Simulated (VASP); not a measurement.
Here is a VASP 6.6.1 calculation.

Contents of POSCAR:

```
TiSe2
1.0
    3.5360000000      0.0000000000      0.0000000000
   -1.7680000000      3.0622658278      0.0000000000
    0.0000000000      0.0000000000      6.0040000000
Se Ti
2 1
Direct
    0.6666666667      0.3333333333      0.7448000000
    0.3333333333      0.6666666667      0.2552000000
    0.0000000000      0.0000000000      0.0000000000
```

INCAR.step1

```
SYSTEM = TiSe2
PREC     = Accurate       ! precision mode
ENCUT    = 600            ! plane-wave cutoff, eV
EDIFF    = 1E-8           ! SCF threshold, eV
ISMEAR   = 0              ! smearing method
SIGMA    = 0.02           ! smearing width, eV
LREAL    = .False.        ! projectors in reciprocal space
LASPH    = .True.         ! aspherical terms in the spheres
NELM     = 100            ! most SCF steps
ALGO     = Normal         ! electronic algorithm
ISIF     = 3              ! what is computed and relaxed
LWAVE    = .False.        ! write WAVECAR
LCHARG   = .False.        ! write CHGCAR
GGA      = PS             ! functional
IBRION   = 2              ! ionic algorithm
NSW      = 40             ! ionic steps
EDIFFG   = -0.002         ! ionic threshold
```

File INCAR.step2:

```
SYSTEM = TiSe2
PREC     = Accurate       ! precision mode
ENCUT    = 600            ! plane-wave cutoff, eV
EDIFF    = 1E-8           ! SCF threshold, eV
ISMEAR   = 0              ! smearing method
SIGMA    = 0.02           ! smearing width, eV
LREAL    = .False.        ! projectors in reciprocal space
LASPH    = .True.         ! aspherical terms in the spheres
NELM     = 100            ! most SCF steps
ALGO     = Normal         ! electronic algorithm
ISIF     = 2              ! what is computed and relaxed
LWAVE    = .False.        ! write WAVECAR
LCHARG   = .False.        ! write CHGCAR
GGA      = PS             ! functional
IBRION   = 8              ! ionic algorithm
NSW      = 1              ! ionic steps
```

KPOINTS

```
regular mesh
0
Gamma
  7 7 4
  0 0 0
```

Potentials or basis: VASP PAW PBE potentials, release 64 (Se, Ti_sv).

Run with:

```sh
$ cat potpaw_PBE.64/Se/POTCAR potpaw_PBE.64/Ti_sv/POTCAR > POTCAR
$ cp INCAR.step1 INCAR
$ mpirun -np 1 vasp_std > vasp.out
$ cp CONTCAR POSCAR
$ cp INCAR.step2 INCAR
$ mpirun -np 1 vasp_std > vasp.out
```

Task: What does it give for the highest phonon frequency at Γ, LO-TO splitting left out?

Result: 313 cm⁻¹.

Task: Estimate the relaxed volume.

Result: 20.71 Å³/atom.

Task: Estimate the space group after relaxing (to 0.05 Å).

Result: P-3m1 (No. 164).

The path:
```csv
step,energy change (eV),largest force (eV/Å),pressure (GPa),volume (Å³)
1,0.0000,0.0610,-2.25,65.01
2,-0.0092,0.3734,1.76,62.19
3,-0.0147,0.2037,0.16,63.23
4,-0.0189,0.0834,0.00,63.01
5,-0.0192,0.0391,-0.05,62.93
6,-0.0195,0.0335,-0.07,62.86
7,-0.0202,0.0165,-0.10,62.64
8,-0.0206,0.0194,-0.17,62.21
9,-0.0203,0.0437,0.40,61.71
10,-0.0207,0.0020,-0.01,62.07
11,-0.0207,0.0023,-0.02,62.07
12,-0.0207,0.0044,0.00,62.08
13,-0.0207,0.0053,0.00,62.08
14,-0.0207,0.0010,0.02,62.08
15,-0.0207,0.0009,0.03,62.09
16,-0.0207,0.0004,0.02,62.10
17,-0.0207,0.0005,-0.01,62.13
```

Caveat: the PAW data sets were made with another functional, which shifts forces and pressure a little; this functional lacks dispersion, which binds the layers, so the pressure and a relaxed spacing across them are unreliable.

Timing: the PBEsol phonon run behind this took 8.8 min of wall time on one MPI rank of Intel Xeon 6975P-C (Granite Rapids). The host was shared with other jobs, which can slow a run.
